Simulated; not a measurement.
# Ba3CaTa2O9, one structure, two calculations

Cell: a Materials Project structure (computed, not necessarily an observed phase), taken as it stands.

Space group P-3m1 (No. 164); a = 5.9733, c = 7.3680 Å, γ = 120.00°.

```
site  Wyckoff  site symmetry       x       y       z
 Ba1       2d            3m.  0.6667  0.3333  0.3323
 Ba3       1a           -3m.  0.0000  0.0000  0.0000
  Ca       1b           -3m.  0.0000  0.0000  0.5000
  Ta       2d            3m.  0.6667  0.3333  0.8317
  O7       6i            .m.  0.1772  0.8228  0.3132
  O9       3e          .2/m.  0.5000  0.5000  0.0000
```

One atom of each set is listed.

First run. Method: Kohn–Sham DFT, PBE, plane waves and PAW, scalar-relativistic, 420 eV cutoff, Γ-centred 5×5×4 k-points, Fermi–Dirac smearing 0.02 eV.

```csv
site,V_zz (10²¹ V/m²),η
Ba1,0.54,0.00
Ba3,0.24,0.00
Ca,-1.13,0.00
Ta,4.85,0.00
O7,-1.13,0.07
O9,2.24,0.11
```

Second run. The same atoms and settings, except that the functional is r2SCAN and the cutoff is 500 eV.

**Question.** Given the first result, estimate the second.

**Answer.** 

| site | V_zz | η | change of V_zz |
| --- | --- | --- | --- |
| Ba1 | 0.63 | 0.00 | +0.09 |
| Ba3 | 0.15 | 0.00 | -0.09 |
| Ca | -1.16 | 0.00 | -0.03 |
| Ta | 4.74 | 0.00 | -0.11 |
| O7 | -0.99 | 0.12 | +0.14 |
| O9 | 2.46 | 0.11 | +0.22 |

The largest change of V_zz is on O9, from 2.24 to 2.46. In per cent, |V_zz| changes by +18 on Ba, +3 on Ca, -2 on Ta, -13 to +10 on O (all sites that start above 0.5).

Without spin–orbit coupling the gradients at and beside Ta can be off by some per cent, at some sites by more. With these PAW files V_zz is typically within 2 to 3 % of all-electron values, but misses above 10 % occur on Ta.
For the second run: At this cell the principal stresses reach 5 GPa in size with r2SCAN, which can matter for small gradients. The largest force is 0.5 eV/Å, so the atoms aren't at the calculated equilibrium and relaxing them would move these values.

Timing: of two timed runs behind this (inputs of 15 atoms), the shorter took 35 s of wall time and the longer 65 s, on one thread of Arm Neoverse V1. Launch command: `dft run input.yaml --threads 1 --pin off --max-ram 2560MiB --backend cpu --events-out ev --progress --plain --runs-dir out`. The hosts were shared, and the program was a development build.
